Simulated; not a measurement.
# MnAlPd2: what changed settings do, part 2 of 4

The task: vary one input for MnAlPd2 at random, run each variation, and where one fails, undo its changes one group at a time.

DFT PBE, scalar-relativistic, plane waves, PAW for the reference; the trials change it, as their inputs show. Earlier steps stand in the parts before.

These settings were drawn at random to show what each does; none of the numbers is a converged property of the crystal.

The input of step 2, to which the differences refer:

```yaml
crystal:
  lattice:
    - [2.935162, 0.0, 0.0]
    - [0.0, 2.935162, 0.0]
    - [0.0, 0.0, 6.900414]
  atoms:
    - { symbol: Mn, position: [0.0, 0.0, 0.5], spin: 4.0 }
    - { symbol: Al, position: [0.0, 0.0, 0.0] }
    - { symbol: Pd, position: [0.5, 0.5, 0.233911] }
    - { symbol: Pd, position: [0.5, 0.5, 0.766089] }
basis:
  ecutwfc: 420
kpoints:
  mp_grid: { grid: [6, 6, 2] }
hamiltonian:
  xc: pbe
scf:
  occupations: { method: gaussian, width: 0.1 }
  lower_state_search: "off"
output:
  forces: true
  stress: true
  eigenvalues: true
  populations: true
magnetization:
  spin_polarized: true
```

## (4) Trial 2

Contents of input.yaml:

```yaml
crystal:
  lattice:
    - [2.935162, 0.0, 0.0]
    - [0.0, 2.935162, 0.0]
    - [0.0, 0.0, 6.900414]
  atoms:
    - { symbol: Mn, position: [0.0, 0.0, 0.5], spin: 3.0 }
    - { symbol: Al, position: [0.0, 0.0, 0.0] }
    - { symbol: Pd, position: [0.5, 0.5, 0.233911], spin: 3.0 }
    - { symbol: Pd, position: [0.5, 0.5, 0.766089], spin: 3.0 }
basis:
  ecutwfc: 420
  ecutrho_ratio: 1
kpoints:
  mp_grid: { kspacing: 1.4 }
hamiltonian:
  xc: lda
scf:
  occupations: { method: gaussian, width: "0.005 Ry" }
  lower_state_search: standard
  max_iter: 93
output:
  forces: true
  stress: true
  eigenvalues: true
  populations: true
magnetization:
  spin_polarized: true
```

On the command line:

```
> dft run input.yaml --threads 1 --pin off --max-ram 1331MiB --backend cpu --events-out ev --progress --plain --runs-dir out
```

What it wrote:

```text
Warning: basis.ecutrho_ratio = 1 (ecutrho = 420 eV) is below the records' recommended 1680 eV
settings of this run that can trade accuracy for cost: basis.ecutrho_ratio < 4. Do not mix this run's numbers with those of runs without the same settings; the input reference describes each key
Warning: RAYON_NUM_THREADS=1 ignored (pool sized by the plan → 1); use --threads N
Engine: dft, x86_64-unknown-linux-gnu
Pseudopotentials: kind: paw
Pseudopotential: Mn, paw, valence charge 15, recommended cutoff 420 eV (normal), Mn.paw
Pseudopotential: Al, paw, valence charge 3, recommended cutoff 420 eV (normal), Al.paw
Pseudopotential: Pd, paw, valence charge 18, recommended cutoff 420 eV (normal), Pd.paw
Functional definition: SPW92
  exchange = slater_x
  correlation = pw_c
Crystal: 4 atoms, lattice volume = 59.448 Å³
Basis set: ecut = 420 eV, 1139 PW (Γ)
Bands: 38, of which v1, the nominal top of the filled ones, is band 27 counted from 1 (26 counted from 0)
Symmetry: 16 space group operations
Space group: P4/mmm (ITA 123), of the structure as read, at distance tolerance 3.9e-5 Å
Magnetic group: BNS 123.339 (UNI 999), of the structure as read, at distance tolerance 3.9e-5 Å
k-points: 3 of 4
Non-local potential: Mn, projectors of the file, l = 0: 3, l = 1: 2, l = 2: 3, l = 3: 1
Non-local potential: Al, projectors of the file, l = 0: 2, l = 1: 2, l = 2: 1
Non-local potential: Pd, projectors of the file, l = 0: 2, l = 1: 2, l = 2: 2, l = 3: 1
PAW form: soft (Blöchl's): semilocal exchange-correlation on the pseudo side does not see the compensation charge
PAW frozen core: Mn, regenerated for the run's functional, and the local potential with it (the file was generated under x = pbe(κ = 0.804, μ = 0.2195149727645171), c = pbe(β = 0.06672455060314922))
PAW frozen core: Al, regenerated for the run's functional, and the local potential with it (the file was generated under x = pbe(κ = 0.804, μ = 0.2195149727645171), c = pbe(β = 0.06672455060314922))
PAW frozen core: Pd, regenerated for the run's functional, and the local potential with it (the file was generated under x = pbe(κ = 0.804, μ = 0.2195149727645171), c = pbe(β = 0.06672455060314922))
PAW one-centre angular grid: Mn, 590 points (default); XC on 64 Gauss nodes
PAW one-centre angular grid: Al, 110 points (default); XC on 64 Gauss nodes
PAW one-centre angular grid: Pd, 590 points (default); XC on 64 Gauss nodes
Initial density: superposition of atomic densities (chi_scale 0.1, normalization cell)
Starting moments: Σ|m| = 9 μB on 3 of 4 sites
Initial wavefunctions: pseudopotential atomic-orbital guess
Functional: x = slater, c = lda
SCF iter   1: F=—  HF=-18046.905458 eV  |F-HF|=—  |Δ(HF+E_count)|=         —  Δρ=2.17e-1 (↑2.17e-1 ↓5.59e-2)  dr2=4.90e1  dr2_m=6.20e0  M=5.500 μB ∫|m|=5.743 μB  β_m=0.30  ethr=3.10e-3  ⟨swp⟩=6.0  Hψ=918  notcnv=0
Mixer restart at iter 1: flushing history
preconditioner: auto → none  [insulator: Δε(μ)=0.110 eV  Ē_g=8.408 eV  σ=0.068 eV  W_gap=0.57  n_scr=16 (ndim 8)  ℏωp=26.4 eV  f_vac=0.000  D(μ)=6.06/eV (n_scr^D=76)  ε∞_Penn≈10.8]
SCF iter   2: F=—  HF=-18046.244743 eV  |F-HF|=—  |Δ(HF+E_count)|=   6.61e-1  Δρ=1.95e-1 (↑8.05e-2 ↓1.95e-1)  dr2=4.34e1  dr2_m=6.77e0  M=4.053 μB ∫|m|=4.310 μB  β_m=0.25  ethr=3.10e-3  ⟨swp⟩=4.0  Hψ=637  notcnv=0  defer=16
SCF iter   3: F=—  HF=-18042.215685 eV  |F-HF|=—  |Δ(HF+E_count)|=    4.03e0  Δρ=1.06e-1 (↑1.06e-1 ↓8.81e-2)  dr2=3.13e0  dr2_m=4.88e0  M=6.062 μB ∫|m|=6.135 μB  β_m=0.28  ethr=3.10e-3  ⟨swp⟩=4.0  Hψ=537  notcnv=0  defer=23
SCF iter   4: F=—  HF=-18042.509836 eV  |F-HF|=—  |Δ(HF+E_count)|=   2.94e-1  Δρ=8.30e-2 (↑7.96e-2 ↓8.30e-2)  dr2=8.68e-1  dr2_m=3.54e0  M=5.500 μB ∫|m|=5.544 μB  β_m=0.25  ethr=3.10e-3  ⟨swp⟩=2.8  Hψ=394  notcnv=0  defer=22
SCF iter   5: F=—  HF=-18042.657026 eV  |F-HF|=—  |Δ(HF+E_count)|=   1.47e-1  Δρ=5.19e-2 (↑5.19e-2 ↓4.41e-2)  dr2=3.16e-1  dr2_m=1.23e0  M=5.496 μB ∫|m|=5.532 μB  β_m=0.36  ethr=1.61e-3  ⟨swp⟩=2.8  Hψ=376  notcnv=0  defer=22
SCF iter   6: F=—  HF=-18042.867353 eV  |F-HF|=—  |Δ(HF+E_count)|=   2.10e-1  Δρ=9.17e-3 (↑9.17e-3 ↓7.13e-3)  dr2=7.23e-2  dr2_m=2.34e-2  M=5.431 μB ∫|m|=5.455 μB  β_m=0.39  ethr=5.86e-4  ⟨swp⟩=2.3  Hψ=349  notcnv=0  defer=22
SCF iter   7: F=—  HF=-18042.852698 eV  |F-HF|=—  |Δ(HF+E_count)|=         —  Δρ=4.93e-3 (↑4.93e-3 ↓4.25e-3)  dr2=4.53e-3  dr2_m=1.03e-2  M=5.415 μB ∫|m|=5.437 μB  β_m=0.39  ethr=1.34e-4  ⟨swp⟩=1.8  Hψ=298  notcnv=0  defer=22
Mixer restart at iter 7: flushing history
SCF iter   8: F=—  HF=-18042.849893 eV  |F-HF|=—  |Δ(HF+E_count)|=   2.81e-3  Δρ=3.03e-3 (↑2.69e-3 ↓3.03e-3)  dr2=7.31e-4  dr2_m=4.15e-3  M=5.410 μB ∫|m|=5.431 μB  β_m=0.57  ethr=8.38e-6  ⟨swp⟩=2.0  Hψ=311  notcnv=0  defer=22
[... 1 line left out ...]
SCF iter  10: F=—  HF=-18042.849186 eV  |F-HF|=—  |Δ(HF+E_count)|=   8.90e-4  Δρ=3.22e-4 (↑3.22e-4 ↓2.87e-4)  dr2=5.95e-4  dr2_m=2.44e-5  M=5.409 μB ∫|m|=5.430 μB  β_m=0.37  ethr=1.35e-6  ⟨swp⟩=2.0  Hψ=382  notcnv=0  defer=22
SCF iter  11: F=—  HF=-18042.849121 eV  |F-HF|=—  |Δ(HF+E_count)|=   6.46e-5  Δρ=1.79e-4 (↑1.33e-4 ↓1.79e-4)  dr2=5.30e-5  dr2_m=8.80e-6  M=5.415 μB ∫|m|=5.435 μB  β_m=0.37  ethr=1.10e-6  ⟨swp⟩=2.0  Hψ=268  notcnv=0  defer=22
SCF iter  12: F=—  HF=-18042.849122 eV  |F-HF|=—  |Δ(HF+E_count)|=   4.51e-7  Δρ=8.92e-5 (↑7.86e-5 ↓8.92e-5)  dr2=4.33e-6  dr2_m=3.31e-6  M=5.414 μB ∫|m|=5.434 μB  β_m=0.45  ethr=9.82e-8  ⟨swp⟩=1.5  Hψ=245  notcnv=0  defer=22
SCF iter  13: F=—  HF=-18042.849123 eV  |F-HF|=—  |Δ(HF+E_count)|=   1.05e-6  Δρ=3.16e-5 (↑3.15e-5 ↓3.16e-5)  dr2=8.52e-8  dr2_m=5.17e-7  M=5.414 μB ∫|m|=5.434 μB  β_m=0.62  ethr=8.02e-9  ⟨swp⟩=1.8  Hψ=309  notcnv=0  defer=22
SCF iter  14: F=—  HF=-18042.849123 eV  |F-HF|=—  |Δ(HF+E_count)|=   4.26e-7  Δρ=1.33e-5 (↑6.33e-6 ↓1.33e-5)  dr2=1.25e-7  dr2_m=4.83e-8  M=5.414 μB ∫|m|=5.434 μB  β_m=0.77  ethr=1.58e-10  ⟨swp⟩=2.0  Hψ=350  notcnv=0  defer=22
SCF iter  15: F=—  HF=-18042.849123 eV  |F-HF|=—  |Δ(HF+E_count)|=   4.32e-8  Δρ=4.19e-6 (↑1.93e-6 ↓4.19e-6)  dr2=1.94e-8  dr2_m=2.69e-9  M=5.415 μB ∫|m|=5.434 μB  β_m=0.88  ethr=1.58e-10  ⟨swp⟩=1.5  Hψ=268  notcnv=0  defer=22
SCF iter  16: F=-18042.849123 eV  HF=-18042.849123 eV  |F-HF|=6.22e-9  |Δ(HF+E_count)|=   6.65e-9  Δρ=2.46e-6 (↑9.42e-7 ↓2.46e-6)  dr2=7.55e-9  dr2_m=8.44e-10  M=5.415 μB ∫|m|=5.435 μB  ethr=3.60e-11  ⟨swp⟩=7.8  Hψ=887  notcnv=0
SCF 1 converged in 16 iterations: F = -18042.849123 eV  dr2 = 7.55e-9
Following another order of moments beside the converged state, stage 1: an SCF sets out from the point that it leads to. It is the close's own density with some sites' moments turned against the others'
Initial density: handed on by an earlier stage of this run
Starting moments: Σ|m| = 9 μB on 3 of 4 sites; this step starts from the density that it was given
Initial wavefunctions: those handed on with the density
iter 1 solved again at ethr=4.30e-5 eV; its pass at ethr=3.10e-3 eV (dr2=2.32e-2 eV) is discarded
SCF iter   1: F=—  HF=-18042.785012 eV  |F-HF|=—  |Δ(HF+E_count)|=         —  Δρ=2.13e-2 (↑2.06e-2 ↓2.13e-2)  dr2=2.32e-2  dr2_m=2.35e-1  M=5.181 μB ∫|m|=5.207 μB  β_m=0.30  ethr=4.30e-5  ⟨swp⟩=1.3  Hψ=770  notcnv=0
preconditioner: auto → none  [insulator: Δε(μ)=0.220 eV  Ē_g=9.290 eV  σ=0.068 eV  W_gap=0.64  n_scr=16 (ndim 8)  ℏωp=26.4 eV  f_vac=0.001  D(μ)=5.66/eV (n_scr^D=64)  ε∞_Penn≈9.1]
SCF iter   2: F=—  HF=-18042.823486 eV  |F-HF|=—  |Δ(HF+E_count)|=   3.85e-2  Δρ=1.53e-2 (↑1.53e-2 ↓1.43e-2)  dr2=2.50e-2  dr2_m=1.18e-1  M=5.306 μB ∫|m|=5.325 μB  β_m=0.51  ethr=4.30e-5  ⟨swp⟩=2.3  Hψ=397  notcnv=0
preconditioner: auto → Kerker (q_TF=auto, 2.685 Å⁻¹)  [metal: Δε(μ)=0.055 eV  Ē_g=9.244 eV  σ=0.068 eV  W_gap=0.42  n_scr=16 (ndim 8)  ℏωp=26.4 eV  f_vac=0.001  D(μ)=4.85/eV (n_scr^D=56)]
spin=Collinear: Kerker preconditioning applied to the charge; magnetization (m = ρ↑ − ρ↓) channel mixes plain (no charge-response kernel on spin).
The result is that of the SCF whose close was followed: turn 1, of some sites' moments at its close, led to an SCF (2 iterations) that was given up 0.026 eV over the state that stood by then; no lower state was reached; 2 iterations were spent on what was left
SCF converged after 16 iterations
Magnetization: 5.4147 μB (29.7073 up, 24.2927 down)
Absolute magnetization: 5.4346 μB (∫|ρ↑−ρ↓|, with the PAW one-centre terms)
Spin contamination: 0.0262 ħ² per cell (⟨S²⟩ above its minimum at these occupations)
Per-site moments (μB) at R_I (Å): [(4.371989145250885, 1.1430746619384105), (0.0789783837982112, 1.0845574282686292), (0.1915761296192211, 1.0845574282686292), (0.1915761296192211, 1.0845574282686292)]
Free energy (F): -18042.849123 eV
Harris-Foulkes:  -18042.849123 eV  (|F-HF|=6.22e-9)
Internal energy: -18042.842320 eV  (E = F + TS)
E sigma→0 (E₀):  -18042.845722 eV
Entropy (-TS):   -0.006803 eV (-1.701 meV/atom)
Fermi energy:    15.169638 eV
--- Per-component energies (eV) ---
  E_band       = -641.888212
  E_kinetic    = 1349.984397
  E_local      = -6716.122547  (includes V_loc(G=0)·N_el)
  E_nonlocal   = 710.432418
  E_hartree    = 2789.635353
  E_xc         = -486.040280
  E_vxc        = -595.314910  (∫ρ·V_xc dr)
  E_paw        = -8935.180995  (= ΣΔE_a)
  E_vpaw       = -970.597732  (= ΣTr[D̂ρ^β])
  E_aug_tail   = 0.454461  (compensation charges beyond the density's cutoff)
  E_ewald      = -6757.806264
  E_core_change = 1.801137  (= ΣΔE_core)
  E_smearing   = -0.006803  (= −TS)
  E_closure    = -0.000000  (closes the sum)
  Σ components = -18042.849123   (vs F -18042.849123, Δ=0.00e0)
--- Forces (eV/Å), atoms counted from 1 ---
  atom   1  Mn    -0.00000000     0.00000000    -0.00000000
  atom   2  Al    -0.00000000     0.00000000     0.00000000
  atom   3  Pd     0.00000000     0.00000000    -0.02103416
  atom   4  Pd     0.00000000     0.00000000     0.02103416
  max |Σ_I F_I| component: 3.47e-18 eV/Å
--- Stress (GPa, compression-positive) ---
        4.647172       0.000000       0.000000
        0.000000       4.647172       0.000000
        0.000000       0.000000       2.690474
  P = ⅓ Tr σ = 3.9949 GPa (39.949 kbar)
--- Band table (eV; the first three rows and the last of 6) ---
  k-point 0 ↑: bands = ["-68.9656", "-68.9645", "-65.2894", "-34.7906", "-34.7906", "-34.7838", "-34.7838", "-34.7765", "-34.7729", "-34.3809", "-34.3616", "-34.3616", "6.2655", "9.4687", "9.7572", "10.5070", "10.6367", "11.1282", "12.3506", "12.4344", "12.4344", "12.7469", "12.7469", "13.1897", "13.5346", "13.7333", "13.9630", "14.0896", "14.1117", "14.1117", "18.8693", "22.9780", "22.9780", "23.9288", "24.9251", "27.7612", "27.7612", "28.1665"]
  k-point 1 ↑: bands = ["-68.9578", "-68.9568", "-65.2838", "-34.9094", "-34.8977", "-34.7860", "-34.7764", "-34.7747", "-34.7430", "-34.4139", "-34.3804", "-34.3616", "9.1673", "9.8157", "10.5906", "10.7762", "11.5923", "11.7320", "12.1065", "12.1622", "12.4867", "12.6162", "12.6192", "13.4302", "13.9470", "14.0114", "14.0630", "14.1772", "14.3773", "14.4102", "15.7872", "18.9041", "19.6288", "24.4184", "25.1267", "26.0144", "26.8767", "28.0928"]
  k-point 2 ↑: bands = ["-68.9501", "-68.9491", "-65.2781", "-34.8961", "-34.8961", "-34.8842", "-34.8842", "-34.7547", "-34.7328", "-34.4183", "-34.4183", "-34.3889", "9.5914", "10.4475", "10.6446", "10.6446", "10.6844", "11.0271", "11.0271", "13.1862", "13.6213", "13.6213", "13.6882", "13.9211", "13.9890", "14.4923", "14.5089", "15.1037", "15.1037", "18.7000", "18.8914", "20.2128", "20.2128", "21.6265", "21.6265", "22.2436", "22.4128", "22.9543"]
  k-point 2 ↓: bands = ["-68.8187", "-68.8176", "-60.7767", "-34.7530", "-34.7530", "-34.7501", "-34.7501", "-34.6215", "-34.5997", "-30.0456", "-30.0456", "-30.0156", "9.9328", "10.6436", "10.8771", "10.8771", "11.7141", "11.9411", "11.9411", "14.0481", "14.6467", "14.6630", "15.2154", "15.6272", "15.6272", "15.9658", "15.9658", "17.4077", "18.2016", "18.9501", "19.0828", "21.2568", "21.2568", "22.4356", "22.4356", "23.1249", "23.8633", "24.1070"]
--- Löwdin populations: 4 sites ---
  site symbol       q [e]    m [muB]
     0     Mn     14.3021     4.5634
     1     Al      4.0025     0.2759
     2     Pd     17.3718     0.1698
     3     Pd     17.3718     0.1698
  spilling = 0.017625 (of n_electrons = 54.000000)
settings of this run that can trade accuracy for cost: basis.ecutrho_ratio < 4. Do not mix this run's numbers with those of runs without the same settings; the input reference describes each key
```

Wall time 5.5 s (1 thread of an x86-64 CPU, shared host); peak memory 0.33 GiB.

It warns that the density cutoff lies under the recommended one.

[end of part 2 of 4]
